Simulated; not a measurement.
# Elastic constants of InPt₃: input and output

Method: DFT PBEsol, scalar-relativistic, plane waves, PAW.

Launched with:
```bash
dft run input.yaml --threads 1 --pin off --max-ram 3072MiB --backend cpu --events-out ev --progress --plain --runs-dir out
```

Input (bare energies are in eV):
```yaml
crystal:
  lattice:
    - [3.994966016, 0.0, 0.0]
    - [0.0, 3.994966016, 0.0]
    - [0.0, 0.0, 3.994966016]
  atoms:
    - { symbol: In, position: [0.0, 0.0, 0.0] }
    - { symbol: Pt, position: [0.5, 0.5, 0.0] }
    - { symbol: Pt, position: [0.0, 0.5, 0.5] }
    - { symbol: Pt, position: [0.5, 0.0, 0.5] }
basis:
  ecutwfc: 420
kpoints:
  mp_grid: { grid: [10, 10, 10] }
hamiltonian:
  xc: pbesol
scf:
  occupations: { method: fermi_dirac, width: 0.15 }
output:
  forces: true
  stress: true
  eigenvalues: true
elastic:
  mode: relaxed_ion
  amplitude: 0.005
  stencil: two_point
```

From the output:
```
--- Elastic constants: 2 strain directions × 2 members + reference (group order 48) ---
  dense FFT box of the reference and of every strained cell: 27×27×27
  strains applied: 11, 23; error gains: componentwise 1.00 (the most a stress slope's error grows in a printed constant), spectral 1.73 (1 for all six strains in a standard setting)
  C = ∂σ_k/∂η_j (tension-positive GPa; Voigt order 11 22 33 23 13 12):
       297.854    190.197    190.197     -0.000     -0.000     -0.000
       190.197    297.854    190.197     -0.000     -0.000     -0.000
       190.197    190.197    297.854     -0.000     -0.000     -0.000
        -0.000      0.000      0.000     97.169      0.000      0.000
         0.000      0.000     -0.000      0.000     97.169      0.000
         0.000     -0.000     -0.000      0.000      0.000     97.169
  reference stress σ⁰ (GPa):      0.003      0.003      0.003     -0.000     -0.000     -0.000
  C* (energy form; C + prestress term) asymmetry max|C*_kj − C*_jk| = 5.684e-14 GPa — a small one proves nothing (zero by symmetry where the batch's group is 432, −43m or m−3m); a large one is finite-difference/SCF noise where every solve ...
  moduli (Voigt/Reuss/Hill, GPa): K = 226.08/226.08/226.08   G = 79.83/73.50/76.67   E = 206.64   ν = 0.348
  mechanically stable: yes (min eigenvalue of sym C = 97.17 GPa)
  strain η (Voigt 11):  stress-route row diagonal C_11 = 297.85 GPa, energy-path curvature d²(F+E_count+ΔE)/dδ²/Ω₀ = 297.88 GPa
         δ    σ_11 (GPa) F (eV) n_scf n_hpsi n_pw
    -5.000e-3      -1.5101      -42678.4617672      10   94965   1261   relax 0 steps, max|allowed force component| 7.34e-29 eV/Å
     5.000e-3       1.4685      -42678.4617802       7   75599   1271   relax 0 steps, max|allowed force component| 4.28e-28 eV/Å
  strain η (Voigt 23):  stress-route row diagonal C_44 = 97.17 GPa, energy-path curvature d²(F+E_count+ΔE)/dδ²/Ω₀ = 97.17 GPa
         δ    σ_23 (GPa) F (eV) n_scf n_hpsi n_pw
    -5.000e-3      -0.4858      -42678.4627745       8  128196   1267   relax 0 steps, max|allowed force component| 1.21e-28 eV/Å
     5.000e-3       0.4858      -42678.4627745       7  108274   1267   relax 0 steps, max|allowed force component| 1.29e-28 eV/Å
```

It took 100 s on 1 thread of Arm Neoverse V1 (shared host), peak memory 0.64 GiB.

In a metal, frequencies and elastic constants depend on the k mesh and the smearing, soft modes and shear constants most. Spin–orbit coupling is left out, which can shift energies with elements as heavy as these.